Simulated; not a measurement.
**LaF$_{3}$: computed DOS**

```yaml
crystal:
  lattice:
    - [-1.94111, 1.94111, 3.33481]
    - [1.94111, -1.94111, 3.33481]
    - [1.94111, 1.94111, -3.33481]
  atoms:
    - { symbol: La, position: [0.00000, 0.00000, 0.00000] }
    - { symbol: F, position: [0.75000, 0.25000, 0.50000] }
    - { symbol: F, position: [0.50000, 0.50000, 0.00000] }
    - { symbol: F, position: [0.25000, 0.75000, 0.50000] }
```

Conventional cell: a = 3.882 Å, b = 3.882 Å, c = 6.670 Å, α = 90.00°, β = 90.00°, γ = 90.00°. La (atom 1) has 12 F at 2.56 to 2.75 Å as nearest neighbours. F (atom 2) has 4 La at 2.56 Å and 8 F at 2.56 to 2.75 Å as nearest neighbours. F (atom 3) has 8 F at 2.56 Å and 4 La at 2.75 Å as nearest neighbours.

The cell is the one relaxed in the Materials Project (mp-323), not relaxed further here; entries there can be hypothetical.

Spin–orbit coupling is left out, though it moves levels of the heavy atoms by tenths of an eV or more.

All numbers below come from an electronic-structure code, DFT, r2SCAN, all-electron LAPW, scalar-relativistic.

The runs use a Γ-centred 10×10×10 k mesh, Fermi–Dirac smearing of 0.02 eV, basis error target 1 meV/atom, no spin polarisation.

(1) Which of the resolved shells contributes most in the top eV of the valence band?

(2) Tabulate the density of states.

## Answers

(1) F 2p, with 96 % of all states there; La 5d follows with 2 %.

(2) States per eV and cell, averaged over 0.4 eV, from -4.1 to 0.1 eV, with energies (bin centres) from the valence-band top; empty bins are left out. The partial columns, the largest 4 alone, are projections on Löwdin-orthogonalised atomic shells (those that the program's projection atoms carry: the occupied ones and, for some elements, an empty d or f shell; other empty shells have no column), summed over atoms of an element. Weights on diffuse s and p shells depend on that basis and aren't pure angular character.
```csv
E (eV),total,F 2p,La 5d,La 5p,La 4f
-4.0,0.06,0.05,0.00,0.00,0.00
-3.6,3.98,3.39,0.43,0.02,0.03
-3.2,4.60,3.94,0.50,0.06,0.03
-2.8,5.78,5.07,0.44,0.12,0.04
-2.4,5.99,5.44,0.26,0.15,0.08
-2.0,4.67,4.38,0.09,0.07,0.06
-1.6,4.65,4.45,0.07,0.04,0.06
-1.2,0.78,0.74,0.01,0.01,0.01
-0.8,7.53,7.12,0.22,0.04,0.07
-0.4,2.86,2.76,0.05,0.02,0.02
0.0,4.09,4.02,0.03,0.01,0.01
```

The run behind this (4 atoms in its input) took 65 s (wall time) on one thread of Intel Xeon Platinum 8259CL (Skylake/Cascade Lake), with a peak memory of 0.73 GiB. The command was `dft run input.yaml --threads 1 --pin off --max-ram 4096MiB --backend cpu --events-out ev --progress --plain --runs-dir out`. The host was shared with other jobs. The program was a development build.
